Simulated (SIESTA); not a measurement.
CuO:

```
Cu O
1.0
     1.99097   -2.15355    0.00000
     1.99097    2.15355    0.00000
     0.00000    0.00000    5.15593
Cu O
2 2
Direct
  0.50000 0.00000 0.00000
  0.00000 0.50000 0.50000
  0.50000 0.50000 0.25000
  0.50000 0.50000 0.75000
```

Measurements of this composition are mostly on another form, of space group No. 15.

Base run:

* Program: SIESTA 5.4.2
* Functional: LDA
* Potentials or basis: PseudoDojo 0.4 standard (LDA files)
* Basis: DZP (energy shift 0.003 Ry; two zetas on semicore shells)
* Grid cutoff: 800 Ry
* Energy shift: 0.003 Ry
* k mesh: 9 × 9 × 5
* Occupations: fermi-dirac, width 0.05 eV
* Spin: no spin polarisation

Its results: band gap on the k mesh none (metal or under the smearing width); pressure -10.5 GPa.

Q: The run is repeated on the same cell with these changes: functional from LDA to PBEsol; potentials or basis from PseudoDojo 0.4 standard (LDA files) to PseudoDojo 0.4 standard (PBEsol files). What comes out?

A: Band gap on the k mesh none (metal or under the smearing width); pressure -4.7 GPa.

Caveats: short orbitals over semicore shells can move pressures by several GPa; the basis of atomic orbitals isn't converged, which shifts pressures, moduli and gaps; the run has no spin polarisation; semilocal functionals often make such compounds metallic where correlation or magnetic order opens a gap, which also shifts bond lengths.

Not every run made on this cell is shown here.

Wall time of the runs with 4 atoms in the input: LDA band structure, 41 s; PBEsol band structure, 43 s. They ran on one thread of Arm Neoverse V2. Launch command of the longer: `siesta CuO.fdf > CuO.out 2>&1`. This isn't a like-for-like benchmark. The hosts were shared with other jobs, which can slow a run.
